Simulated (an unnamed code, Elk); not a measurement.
**AgCl at several volumes, all electrons**

```yaml
crystal:
  lattice:
    - [3.43397, 0.00000, 0.00000]
    - [0.00000, 3.43397, 0.00000]
    - [0.00000, 0.00000, 3.43397]
  atoms:
    - { symbol: Ag, position: [0.00000, 0.00000, 0.00000] }
    - { symbol: Cl, position: [0.50000, 0.50000, 0.50000] }
```

Atoms are numbered in the order listed.

The conventional cell has a = 3.434 Å, b = 3.434 Å, c = 3.434 Å, α = 90.00°, β = 90.00°, γ = 90.00°. Ag (atom 1) has 8 Cl at 2.97 Å as nearest neighbours. Cl (atom 2) has 8 Ag at 2.97 Å as nearest neighbours.

Structure from Materials Project entry mp-726265 (possibly hypothetical), not relaxed further.

Theory: Elk 11.2.3 with local patches, DFT, PBE, all-electron APW+lo, Dirac cores, scalar-relativistic bands.

The runs use a Γ-centred 7×7×7 k mesh, Fermi–Dirac smearing of 0.0272 eV, R·Kmax = 8 on the mean sphere radius, lmax = 10, no spin polarisation; local orbitals for empty d or f shells were added to the species files; the unnamed code's LAPW agrees with Elk's plain run of this crystal within 0.15 eV in the gap (where the two part, Elk's levels and gaps are left out).

Sphere radii are held at Ag 2.60, Cl 2.20 bohr in all runs.

```json
{"run": "V/V(cell) = 0.94", "gap on the k mesh (eV)": "0.65", "sphere charge Ag1 (e)": "45.736", "sphere charge Cl2 (e)": "15.640"}
{"run": "V/V(cell) = 0.96", "gap on the k mesh (eV)": "0.63", "sphere charge Ag1 (e)": "45.721", "sphere charge Cl2 (e)": "15.632"}
{"run": "V/V(cell) = 0.98", "gap on the k mesh (eV)": "0.62", "sphere charge Ag1 (e)": "45.708", "sphere charge Cl2 (e)": "15.625"}
{"run": "V/V(cell) = 0.99", "gap on the k mesh (eV)": "0.62", "sphere charge Ag1 (e)": "45.702", "sphere charge Cl2 (e)": "15.621"}
{"run": "V/V(cell) = 1", "gap on the k mesh (eV)": "0.62", "sphere charge Ag1 (e)": "45.696", "sphere charge Cl2 (e)": "15.618"}
{"run": "V/V(cell) = 1.01", "gap on the k mesh (eV)": "0.61", "sphere charge Ag1 (e)": "45.690", "sphere charge Cl2 (e)": "15.615"}
{"run": "V/V(cell) = 1.02", "gap on the k mesh (eV)": "0.61", "sphere charge Ag1 (e)": "45.685", "sphere charge Cl2 (e)": "15.612"}
{"run": "V/V(cell) = 1.04", "gap on the k mesh (eV)": "0.61", "sphere charge Ag1 (e)": "45.675", "sphere charge Cl2 (e)": "15.607"}
{"run": "V/V(cell) = 1.06", "gap on the k mesh (eV)": "0.61", "sphere charge Ag1 (e)": "45.665", "sphere charge Cl2 (e)": "15.601"}
```

Wall times with 2 atoms in the input: unnamed code, 10 s on one thread of Intel Xeon Platinum 8375C (Ice Lake). Each time covers all that its run computed. The hosts were shared, and the unnamed code was a development build.
